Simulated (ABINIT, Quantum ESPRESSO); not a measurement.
Given: the input of a run of ABINIT 10.8.3 (patched build) on AgRh. Atoms were shifted at random by some hundredths of an Å from the given cell, which wasn't relaxed again for these runs. The cell comes from a database or a generator and needn't be the stable form of this composition.

Contents of run.abi:

```
pp_dirpath "./"
pseudos "Ag.upf, Rh.upf"

acell 2.7775881998 2.7775881998 4.808602 Angstrom
rprim
     1.0000000000     0.0000000000     0.0000000000
    -0.5000000000     0.8660254038     0.0000000000
     0.0000000000     0.0000000000     1.0000000000
ntypat 2
znucl 47 45
natom 2
typat 1 2
xcart
    -0.1306420233    -0.0218055515     4.5748112701
     2.6982817500     1.4297114188    -0.0805012087
chkprim 0
chksymtnons 0
tolsym 1.0e-6

ecut 44.0

kptopt 1
ngkpt 11 11 6
nshiftk 1
shiftk 0.0 0.0 0.0

ixc -116133

nband 22
occopt 3
tsmear 0.00183747

nstep 100
tolvrs 1.0e-10

iomode 3
prtwf 0
prtden 0
prteig 0
prtebands 0
enunit 1
```

Potentials or basis: PseudoDojo NC SR PBEsol v0.4.1 standard.

Run with:

```sh
$ abinit run.abi > log 2>&1
```

**Question.** Set up the same calculation for Quantum ESPRESSO 7.5. Potentials or basis there: GBRV 1.5 PBEsol, cutoff 762 eV.

**Answer.** As run (cutoffs and basis follow the program's own potentials, and thresholds, step limits or extra output files can differ):

pw.in

```
&CONTROL
  calculation = 'scf'
  prefix = 'pwscf'
  outdir = './tmp'
  pseudo_dir = './pseudo'
  tprnfor = .true.
  tstress = .true.
  disk_io = 'nowf'
/
&SYSTEM
  ibrav = 0
  nat = 2
  ntyp = 2
  ecutwfc = 56
  ecutrho = 448
  nbnd = 25
  occupations = 'smearing'
  smearing = 'fd'
  degauss = 0.00367493
/
&ELECTRONS
  conv_thr = 4d-10
  electron_maxstep = 120
  mixing_beta = 0.5
/
ATOMIC_SPECIES
Ag   107.8682 ag_pbesol_v1.4.uspp.F.UPF
Rh   102.9055 rh_pbesol_v1.4.uspp.F.UPF
CELL_PARAMETERS angstrom
   2.7775881998    0.0000000000    0.0000000000
  -1.3887940999    2.4054619423    0.0000000000
   0.0000000000    0.0000000000    4.8086020000
ATOMIC_POSITIONS crystal
Ag    -0.0272880000   -0.0047970000    0.5034490000
Rh     0.6713290000    0.3145220000   -0.0088590000
K_POINTS automatic
11 11 6 0 0 0
```

Potentials or basis: GBRV 1.5 PBEsol.

Run with:

```console
$ OMP_NUM_THREADS=1 mpirun -n 2 pw.x -nk 2 -in pw.in > pw.out
```

Both were run:

|  | ABINIT | Quantum ESPRESSO |
| --- | --- | --- |
| Pressure | -10.2 GPa | -10.2 GPa |
| Largest force | 0.390 eV/Å | 0.394 eV/Å |

The potentials hold 36 and 34 valence electrons a cell.

The cell lies far from this level's equilibrium.

Pressure is positive in compression.

Wall times with 2 atoms in the input: PBEsol single point in Quantum ESPRESSO, 4 min on 2 MPI ranks of Intel Xeon at 2.5 GHz (Skylake/Cascade Lake). The times give a sense of scale. The hosts were shared with other jobs.
